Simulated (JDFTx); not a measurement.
# TiRh (Pm-3m) in JDFTx: reference runs

Aim: a first look at TiRh with PBE, on the cell as given and on a disturbed one.

Program: JDFTx 1.7.0 (patched build). These are calculated values, not measurements. Logs are shortened: lines on timing, memory, paths and dates and some standing lists are left out, and cuts for length are marked. The log counts tension as positive stress, the text compression.

## 1. The structure

Symmetry: Pm-3m, No. 221, cubic system. Conventional cell: a = 3.115 Å, b = 3.115 Å, c = 3.115 Å, α = 90.00°, β = 90.00°, γ = 90.00°. Rh (site symmetry m-3m) has 8 Ti at 2.70 Å as nearest neighbours. Ti (site symmetry m-3m) is surrounded by 8 Rh at 2.70 Å.

The cell comes from a database or a generator and needn't be the stable form of this composition.

## 2. Single point, PBE

The input, TiRh.in:

```
lattice \
    5.8868786029     0.0000000000     0.0000000000 \
    0.0000000000     5.8868786029     0.0000000000 \
    0.0000000000     0.0000000000     5.8868786029
coords-type Lattice
ion Rh     0.0000000000     0.0000000000     0.0000000000 1
ion Ti     0.5000000000     0.5000000000     0.5000000000 1

ion-species pseudo/Rh.upf
ion-species pseudo/Ti.upf
elec-cutoff 44 352
elec-ex-corr gga-PBE
kpoint-folding 9 9 9
elec-smearing Fermi 0.0018374661
elec-n-bands 21
electronic-SCF nIterations 100 energyDiffThreshold 1e-09
electronic-minimize nIterations 30 energyDiffThreshold 1e-7
converge-empty-states yes
forces-output-coords Cartesian

dump-name run.$VAR
dump End Ecomponents EigStats BandEigs Kpoints Forces Stress
```

Potentials or basis: PseudoDojo-SR-PBE-0.5-standard.

Launch:

```bash
$ jdftx -c 1 -i TiRh.in -o TiRh.out
```

Log:

```text
*************** JDFTx 1.7.0 (patched build) ***************

Input parsed successfully to the following command list (including defaults):
[... the input with its defaults ...]

---------- Setting up symmetries ----------

Found 48 point-group symmetries of the bravais lattice
Found 48 space-group symmetries with basis
Applied RMS atom displacement 0 bohrs to make symmetries exact.

---------- Initializing the Grid ----------
R =
[      5.88688            0            0  ]
[            0      5.88688            0  ]
[            0            0      5.88688  ]
unit cell volume = 204.012
G =
[    1.06732          0          0  ]
[          0    1.06732          0  ]
[          0          0    1.06732  ]
Minimum fftbox size, Smin = [  52  52  52  ]
Chosen fftbox size, S = [  54  54  54  ]

---------- Initializing tighter grid for wavefunction operations ----------
R =
[      5.88688            0            0  ]
[            0      5.88688            0  ]
[            0            0      5.88688  ]
unit cell volume = 204.012
G =
[    1.06732          0          0  ]
[          0    1.06732          0  ]
[          0          0    1.06732  ]
Minimum fftbox size, Smin = [  36  36  36  ]
Chosen fftbox size, S = [  36  36  36  ]

---------- Exchange Correlation functional ----------
Initalized PBE GGA exchange.
Initalized PBE GGA correlation.

---------- Setting up pseudopotentials ----------
Width of ionic core gaussian charges (only for fluid interactions / plotting) set to 0

Reading pseudopotential file 'pseudo/Rh.upf':
  'Rh' pseudopotential, 'PBE' functional
  Generated using ONCVPSP code by D. R. Hamann
  17 valence electrons, 4 orbitals, 6 projectors, 1001 radial grid points, with lMax = 2
    4S    l: 0   occupation:  2.0   eigenvalue: -3.031635
    4P    l: 1   occupation:  6.0   eigenvalue: -1.852936
    4D    l: 2   occupation:  8.0   eigenvalue: -0.218303
    5S    l: 0   occupation:  1.0   eigenvalue: -0.158036
  Core radius for overlap checks: 1.34 bohrs.

Reading pseudopotential file 'pseudo/Ti.upf':
  'Ti' pseudopotential, 'PBE' functional
  Generated using ONCVPSP code by D. R. Hamann
  12 valence electrons, 4 orbitals, 6 projectors, 1001 radial grid points, with lMax = 2
    3S    l: 0   occupation:  2.0   eigenvalue: -2.301740
    3P    l: 1   occupation:  6.0   eigenvalue: -1.428110
    3D    l: 2   occupation:  2.0   eigenvalue: -0.156511
    4S    l: 0   occupation:  2.0   eigenvalue: -0.164159
  Core radius for overlap checks: 1.61 bohrs.

Initialized 2 species with 2 total atoms.

Folded 1 k-points by 9x9x9 to 729 k-points.

---------- Setting up k-points, bands, fillings ----------
Reduced to 35 k-points under symmetry.
Computing the number of bands and number of electrons
Calculating initial fillings.
nElectrons:  29.000000   nBands: 21   nStates: 35

----- Setting up reduced wavefunction bases (one per k-point) -----
average nbasis = 2844.026 , ideal nbasis = 2843.991

---------- Setting up ewald sum ----------
Optimum gaussian width for ewald sums = 2.092298 bohr.
Real space sum over 1331 unit cells with max indices [  5  5  5  ]
Reciprocal space sum over 2197 terms with max indices [  6  6  6  ]

---------- Allocating electronic variables ----------
Initializing wave functions:  linear combination of atomic orbitals
Note: number of bands (21) exceeds available atomic orbitals (20)
Rh pseudo-atom occupations:   s ( 2 0 )  p ( 6 )  d ( 9 )
Ti pseudo-atom occupations:   s ( 2 2 )  p ( 6 )  d ( 2 )
	FillingsUpdate:  mu: +1.493580205  nElectrons: 29.000000
LCAOMinimize: Iter:   0  F: -160.5344637623279027  |grad|_K:  1.064e-01  alpha:  1.000e+00
	FillingsUpdate:  mu: +0.862799105  nElectrons: 29.000000
LCAOMinimize: Iter:   1  F: -166.7936754244569499  |grad|_K:  1.534e-02  alpha:  5.020e-01  linmin:  1.358e-01  cgtest: -5.947e+00
LCAOMinimize: 	Bad step direction: g.d > 0.
[... 22 lines of inner loops ...]
	FillingsUpdate:  mu: +0.727821183  nElectrons: 29.000000
LCAOMinimize: Iter:   9  F: -169.2035885672689517  |grad|_K:  2.442e-08  alpha:  8.242e-01  linmin: -1.025e-02  cgtest:  2.797e-01
LCAOMinimize: Encountered beta<0, resetting CG.
LCAOMinimize: Converged (|Delta F|<1.000000e-06 for 2 iters).

-------- Electronic minimization -----------
Will mix electronic density at each iteration.
	FillingsUpdate:  mu: +0.727821183  nElectrons: 29.000000
	FillingsUpdate:  mu: +0.718901042  nElectrons: 29.000000
SCF: Cycle:  0   F: -169.235439929955788   dF: -3.185e-02   |Residual|: 2.130e-01   |deigs|: 6.515e-02
	FillingsUpdate:  mu: +0.683226243  nElectrons: 29.000000
SCF: Cycle:  1   F: -169.194015256345523   dF: +4.142e-02   |Residual|: 1.798e-01   |deigs|: 4.775e-02
	FillingsUpdate:  mu: +0.684367424  nElectrons: 29.000000
SCF: Cycle:  2   F: -169.247421404423505   dF: -5.341e-02   |Residual|: 1.241e-01   |deigs|: 2.937e-02
	FillingsUpdate:  mu: +0.680802295  nElectrons: 29.000000
SCF: Cycle:  3   F: -169.294865108085105   dF: -4.744e-02   |Residual|: 2.122e-02   |deigs|: 1.197e-02
	FillingsUpdate:  mu: +0.680384439  nElectrons: 29.000000
SCF: Cycle:  4   F: -169.295172773613785   dF: -3.077e-04   |Residual|: 1.459e-02   |deigs|: 3.124e-03
	FillingsUpdate:  mu: +0.680295675  nElectrons: 29.000000
SCF: Cycle:  5   F: -169.295862056824859   dF: -6.893e-04   |Residual|: 8.457e-04   |deigs|: 1.322e-03
	FillingsUpdate:  mu: +0.680238102  nElectrons: 29.000000
SCF: Cycle:  6   F: -169.295862129376047   dF: -7.255e-08   |Residual|: 8.071e-04   |deigs|: 1.302e-04
	FillingsUpdate:  mu: +0.680269707  nElectrons: 29.000000
SCF: Cycle:  7   F: -169.295864067957524   dF: -1.939e-06   |Residual|: 1.641e-04   |deigs|: 9.225e-05
	FillingsUpdate:  mu: +0.680300109  nElectrons: 29.000000
SCF: Cycle:  8   F: -169.295863469891970   dF: +5.981e-07   |Residual|: 4.493e-04   |deigs|: 5.278e-05
	FillingsUpdate:  mu: +0.680291659  nElectrons: 29.000000
SCF: Cycle:  9   F: -169.295864083357287   dF: -6.135e-07   |Residual|: 1.155e-04   |deigs|: 3.175e-05
	FillingsUpdate:  mu: +0.680290472  nElectrons: 29.000000
SCF: Cycle: 10   F: -169.295864105691095   dF: -2.233e-08   |Residual|: 8.265e-05   |deigs|: 2.949e-06
	FillingsUpdate:  mu: +0.680288663  nElectrons: 29.000000
SCF: Cycle: 11   F: -169.295864125371367   dF: -1.968e-08   |Residual|: 3.237e-05   |deigs|: 4.205e-06
	FillingsUpdate:  mu: +0.680288737  nElectrons: 29.000000
SCF: Cycle: 12   F: -169.295864128072765   dF: -2.701e-09   |Residual|: 2.167e-05   |deigs|: 8.539e-07
	FillingsUpdate:  mu: +0.680287304  nElectrons: 29.000000
SCF: Cycle: 13   F: -169.295864129669724   dF: -1.597e-09   |Residual|: 9.023e-06   |deigs|: 2.746e-06
	FillingsUpdate:  mu: +0.680287311  nElectrons: 29.000000
SCF: Cycle: 14   F: -169.295864129739726   dF: -7.000e-11   |Residual|: 9.409e-06   |deigs|: 1.032e-07
	FillingsUpdate:  mu: +0.680287268  nElectrons: 29.000000
SCF: Cycle: 15   F: -169.295864129717415   dF: +2.231e-11   |Residual|: 1.102e-05   |deigs|: 5.015e-07
	FillingsUpdate:  mu: +0.680287738  nElectrons: 29.000000
SCF: Cycle: 16   F: -169.295864129890361   dF: -1.729e-10   |Residual|: 6.213e-06   |deigs|: 7.502e-07
	FillingsUpdate:  mu: +0.680287804  nElectrons: 29.000000
SCF: Cycle: 17   F: -169.295864129911251   dF: -2.089e-11   |Residual|: 5.573e-06   |deigs|: 1.162e-07
SCF: Converged (|Delta E|<1.000000e-09 for 2 iters).

Setting wave functions to eigenvectors of Hamiltonian
Converging empty states (this may take a while): |deigs|: 4.240e-06

# Stress tensor in Cartesian coordinates [Eh/a0^3]:
[  2.48985e-05            0            0  ]
[            0  2.48985e-05            0  ]
[            0            0  2.48985e-05  ]

# Ionic positions in lattice coordinates:
ion Rh   0.000000000000000   0.000000000000000   0.000000000000000 1
ion Ti   0.500000000000000   0.500000000000000   0.500000000000000 1

# Forces in Cartesian coordinates:
force Rh  -0.000000000000000   0.000000000000000   0.000000000000000 1
force Ti   0.000000000000000  -0.000000000000000  -0.000000000000000 1

# Energy components:
   Eewald =     -132.1362125269702403
       EH =       32.7275044184107387
     Eloc =     -119.5785861665796688
      Enl =        7.7932471122549298
      Exc =      -27.6573207994670227
 Exc_core =        7.4016223682279136
       KE =       62.1549554425222794
-------------------------------------
     Etot =     -169.2947901516010347
       TS =        0.0010739783102217
-------------------------------------
        F =     -169.2958641299112514

IonicMinimize: Iter:   0  F: -169.295864129911251  |grad|_K:  1.209e-42
IonicMinimize: Converged (|grad|_K<1.000000e-04).

#--- Lowdin population analysis ---
# oxidation-state Rh -0.161
# oxidation-state Ti +0.385

Dumping 'run.eigStats' ...
	eMin: -2.220443 at state 0 ( [ +0.000000 +0.000000 +0.000000 ] spin 0 )
	HOMO: +0.678435 at state 29 ( [ +0.222222 +0.333333 +0.444444 ] spin 0 )
	mu  : +0.680288
	LUMO: +0.680319 at state 23 ( [ +0.111111 +0.333333 +0.444444 ] spin 0 )
	eMax: +1.226735 at state 4 ( [ +0.000000 +0.000000 +0.444444 ] spin 0 )
	HOMO-LUMO gap: +0.001885
	Optical gap  : +0.008278 at state 11 ( [ +0.000000 +0.222222 +0.444444 ] spin 0 )
Done!
```

It took 83 s on 1 thread of Arm Neoverse V2, shared host; peak memory 0.14 GiB.

Results:

```yaml
Free_energy: -4606.7751 eV
Pressure: -0.7 GPa
Band_gap_on_the_k_mesh: none (metal or under the smearing width)
```

## 3. Single point, PBE (atoms moved at random, drawn with an rms of 0.05 Å)

TiRh.in, as its differences from that of step 2:

```diff
@@ -5,4 +5,4 @@
 coords-type Lattice
-ion Rh     0.0000000000     0.0000000000     0.0000000000 1
-ion Ti     0.5000000000     0.5000000000     0.5000000000 1
+ion Rh    -0.0093810000     0.0090520000     0.0154530000 1
+ion Ti     0.5074960000     0.4973840000     0.4860700000 1
```

Potentials or basis: PseudoDojo-SR-PBE-0.5-standard.

Launch:

```bash
$ jdftx -c 1 -i TiRh.in -o TiRh.out
```

Log:

```text
*************** JDFTx 1.7.0 (patched build) ***************

Input parsed successfully to the following command list (including defaults):

basis kpoint-dependent
converge-empty-states yes
coords-type Lattice
core-overlap-check vector
coulomb-interaction Periodic
davidson-band-ratio 1.1
dump End Forces BandEigs EigStats Ecomponents Stress Kpoints
dump-name run.$VAR
elec-cutoff 44 352
elec-eigen-algo Davidson
elec-ex-corr gga-PBE
elec-n-bands 21 1
elec-smearing Fermi 0.00183747
electronic-minimize  \
	dirUpdateScheme      FletcherReeves \
	linminMethod         DirUpdateRecommended \
	nIterations          30 \
	history              15 \
	knormThreshold       0 \
	maxThreshold         no \
	energyDiffThreshold  1e-07 \
	nEnergyDiff          2 \
	convergeAll          no \
	alphaTstart          1 \
	alphaTmin            1e-10 \
	updateTestStepSize   yes \
	alphaTreduceFactor   0.1 \
	alphaTincreaseFactor 3 \
	nAlphaAdjustMax      3 \
	wolfeEnergy          0.0001 \
[... 244 lines left out ...]
SCF: Converged (|Delta E|<1.000000e-09 for 2 iters).

Setting wave functions to eigenvectors of Hamiltonian
Converging empty states (this may take a while): |deigs|: 5.228e-05

# Stress tensor in Cartesian coordinates [Eh/a0^3]:
[ -2.00764e-06  2.32203e-06  5.44625e-06  ]
[  2.32203e-06 -6.24589e-06 -3.83742e-06  ]
[  5.44625e-06 -3.83742e-06  1.53827e-05  ]

# Ionic positions in lattice coordinates:
ion Rh  -0.009381000000000   0.009052000000000   0.015453000000000 1
ion Ti   0.507496000000000   0.497384000000000   0.486070000000000 1

# Forces in Cartesian coordinates:
force Rh   0.004071527966126  -0.002821022180910  -0.007031231823341 1
force Ti  -0.004072741727968   0.002819135888036   0.007023680405669 1

# Energy components:
   Eewald =     -132.0429202869244421
       EH =       32.8217479787887143
     Eloc =     -119.7753824581309630
      Enl =        7.7904503950709252
      Exc =      -27.6608213588231280
 Exc_core =        7.4016225800969906
       KE =       62.1714167901800963
-------------------------------------
     Etot =     -169.2938863597417765
       TS =        0.0010789413546096
-------------------------------------
        F =     -169.2949653010963971

IonicMinimize: Iter:   0  F: -169.294965301096397  |grad|_K:  4.964e-03
IonicMinimize: None of the convergence criteria satisfied after 0 iterations.

#--- Lowdin population analysis ---
# oxidation-state Rh -0.159
# oxidation-state Ti +0.382

Dumping 'run.eigStats' ...
	eMin: -2.220635 at state 0 ( [ +0.000000 +0.000000 +0.000000 ] spin 0 )
	HOMO: +0.680056 at state 322 ( [ +0.444444 +0.444444 +0.222222 ] spin 0 )
	mu  : +0.680080
	LUMO: +0.680099 at state 166 ( [ +0.222222 +0.444444 -0.111111 ] spin 0 )
	eMax: +1.223044 at state 4 ( [ +0.000000 +0.000000 +0.444444 ] spin 0 )
	HOMO-LUMO gap: +0.000043
	Optical gap  : +0.008265 at state 159 ( [ +0.222222 +0.444444 +0.111111 ] spin 0 )
Done!
```

Run time: 12 min. Hardware: 1 thread of Arm Neoverse V2, shared host; peak memory 0.96 GiB.

What came out:

| Item | Value |
| --- | --- |
| Free energy | -4606.7507 eV |
| Pressure | -0.1 GPa |
| Largest force | 0.442 eV/Å |
| Band gap on the k mesh | none (metal or under the smearing width) |

Forces on the atoms (eV/Å):
```
Rh   0.209 -0.145 -0.362
Ti  -0.209  0.145  0.361
```

Stress tensor (GPa, compression positive):
```
 0.06 -0.07 -0.16
-0.07  0.18  0.11
-0.16  0.11 -0.45
```
